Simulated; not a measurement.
Computed with DFT PBE, scalar-relativistic, plane waves, PAW.

Plane waves to 420 eV, a k mesh through Γ of 12×12×12 on the computed 2-atom cell and Gaussian smearing (0.10 eV); no spin polarisation.

Structure with the computed forces (eV/Å) in the last three columns:

```xyz
2
Lattice="0.0000 2.8850 2.8850 2.8850 0.0000 2.8850 2.8850 2.8850 0.0000" Properties=species:S:1:pos:R:3:forces:R:3 pbc="T T T" pressure_GPa=20.84
In    0.1475   -0.1537    0.0724   -0.7990    0.8400   -0.3570
Te    2.8850    2.8850    2.8850    0.7990   -0.8400    0.3570
```

Stress tensor (GPa, compression positive):

```
21.56  0.69 -0.31
 0.69 21.84  0.32
-0.31  0.32 19.12
```

Run time: the PBE single point behind this (2 atoms in its input) took 42 s (wall time) on one thread (processor not recorded). The program was a development build.
